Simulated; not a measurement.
Crystal: GaAs.

```
As Ga
1.0
     2.67506    0.00000    0.00000
     0.00000    5.26948    0.00000
     0.00000    0.00000    2.82210
As Ga
1 1
Direct
  0.00000 0.00000 0.00061
  0.00000 0.50000 0.64939
```

Measurements of this composition are mostly on another form, of space group No. 216.

* Program: an electronic-structure code
* Task: relaxation of cell and atoms
* Functional: HF
* Potentials or basis: built-in PAW
* Cutoff: 420 eV (not typed: the program's choice for these potentials)
* k mesh: 5 × 3 × 5
* Occupations: fermi-dirac, width 0.05 eV
* Spin: no spin polarisation

At the start: volume 19.89 Å³/atom.

Q: Where does the relaxation end?

A: It ends after 9 steps and the volume is 21.13 Å³/atom (+6.2 %); space group Pmm2 (No. 25, to 0.05 Å).

The path:
| step | energy change (eV) | largest force (eV/Å) | volume (Å³) |
| --- | --- | --- | --- |
| 1 | 0.0000 | 0.1173 | 39.78 |
| 2 | -0.2580 | 0.0696 | 40.34 |
| 3 | -0.3290 | 0.0111 | 40.81 |
| 4 | -0.3395 | 0.0030 | 41.66 |
| 5 | -0.3407 | 0.0089 | 42.17 |
| 6 | -0.3406 | 0.0038 | 42.23 |
| 7 | -0.3406 | 0.0006 | 42.26 |
| 8 | -0.3406 | 0.0000 | 42.25 |
| 9 | -0.3433 | 0.0003 | 42.25 |

Final structure:
```
CELL_PARAMETERS angstrom
2.55615 0.00000 0.00000
0.00000 5.23134 0.00000
0.00000 0.00000 3.15960
ATOMIC_POSITIONS crystal
As 0.00000 0.00000 0.98199
Ga 0.00000 0.50000 0.66801
```

Caveat: the k mesh is coarse (spacing up to 0.47 Å⁻¹), so the values aren't converged, least of all with exact exchange; the plane-wave basis is chosen anew once the cell has moved, so the energies of steps on either side of that aren't comparable; the PAW data sets come from PBE, with cores solved anew for the run's functional, which leaves a small shift of forces and pressure.

The HF cell relaxation behind this (2 atoms in its input) took 2.1 min on one NVIDIA H100 GPU, with 2 threads of AMD EPYC 7R13 (Zen 3). The host was shared, so the time is rough. The program was a development build.
